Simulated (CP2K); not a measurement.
The system is CuO.

```xyz
4
Lattice="2.8795 0.0000 0.0000 0.0391 2.8793 0.0000 0.0175 0.0172 5.1763" Properties=species:S:1:pos:R:3 pbc="T T T"
Cu    0.0195    1.4396    0.0000
Cu    1.4485    0.0086    2.5882
O     2.8881    0.0177    3.8817
O     0.0479    2.8788    1.2947
```

The cell comes from a database or a generator and needn't be the stable form of this composition.

Base run:

```yaml
Program: CP2K 2026.2
Functional: PBE
Potentials_or_basis: POTENTIAL_UZH Cu GTH-PBE-q11, O GTH-PBE-q6; TZVP-MOLOPT-PBE-GTH basis
Density_cutoff: 11565 eV
k_mesh: 9 × 9 × 5
Occupations: fermi-dirac, width 0.05 eV
Spin: no spin polarisation
```

Its results: band gap on the k mesh none (metal or under the smearing width); pressure 8.8 GPa; largest force 0.018 eV/Å.

**Question.** The run is repeated on the same cell with these changes: functional from PBE to LDA. What comes out?

**Answer.** Band gap on the k mesh none (metal or under the smearing width); pressure -2.9 GPa; largest force 0.019 eV/Å.

LDA binds more tightly than PBE, so the same cell stands under less pressure.

Caveats: the basis of atomic orbitals isn't converged, which shifts pressures, moduli and gaps; the run has no spin polarisation; semilocal functionals often make such compounds metallic where correlation or magnetic order opens a gap, which also shifts bond lengths; the potentials were made for another functional, which shifts forces and pressure (some runs).

Cost: of two timed runs behind this (inputs of 4 atoms), the shorter took 4.2 min of wall time and the longer 5.2 min, on 2 MPI ranks of Intel Xeon Platinum 8488C (Sapphire Rapids). Launch command: `OMP_NUM_THREADS=1 mpirun -n 2 cp2k.psmp -i cuo_charges.inp -o cuo_charges.out`. The hosts were shared with other jobs, which can slow a run.
